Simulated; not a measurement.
Runs of the program on CaF2. The structure is tetragonal, space group P4/mmm (No. 123). Conventional cell: a = 3.750 Å, b = 3.750 Å, c = 3.023 Å, α = 90.00°, β = 90.00°, γ = 90.00°. Ca (site symmetry 4/mmm) is surrounded by 8 F at 2.41 Å. F (site symmetry mmm) has 4 Ca at 2.41 Å and 4 F at 2.65 Å as nearest neighbours. The cell comes from a database or a generator and needn't be the stable form of this composition.

```tsv
task	level	potentials or basis	k mesh	cutoff (eV)	smearing	basis error allowed	gap on the mesh (eV)	pressure (GPa)	V0 of scaled cells (Å³/atom)	B0 (GPa)
equation of state	r2SCAN	all-electron LAPW, scalar-relativistic	7 × 7 × 9	-	fermi-dirac 0.05 eV	0.002 eV/atom	-	-	(b)	87
equation of state	PBEsol	all-electron LAPW, scalar-relativistic	7 × 7 × 9	-	fermi-dirac 0.05 eV	0.001 eV/atom	-	-	13.45	84
single point	PBE	all-electron LAPW, scalar-relativistic	4 × 4 × 5	232	fermi-dirac 0.03 eV	0.002 eV/atom	5.16	-0.2	-	-
electric field gradients	PBE	all-electron PAW datasets made for the crystal	7 × 7 × 9	300	fermi-dirac 0.05 eV	-	(c)	-0.2	-	-
single point	PBEsol	all-electron LAPW, scalar-relativistic	7 × 7 × 9	252	fermi-dirac 0.05 eV	0.001 eV/atom	5.11	(a)	-	-
```

Alike in all rows: no spin polarisation; cell as given.

Q: Fill in the values left out.

A: (a) -3.9; (b) 13.58; (c) 5.22.

Caveats: an odd mesh through Γ misses points on the zone boundary, where band edges often lie (some runs); the cell was scaled at fixed shape and fractional positions, which overstates the stiffness of a crystal with free parameters, most of all of layers and chains (some runs).

The runs don't all hold the same shells in valence.

Run times: 5 timed runs behind this (inputs of 3 atoms) took 1.9 to 47 s of wall time each (median 5.5 s), on 2 threads of Arm Neoverse V1 or Arm Neoverse V2. Of these: PBE single point, 1.9 s; PBEsol single point, 5.5 s; PBEsol equation of state, 36 s; r2SCAN equation of state, 47 s. Each time covers all that its run computed. The hosts were shared, and the program was a development build.
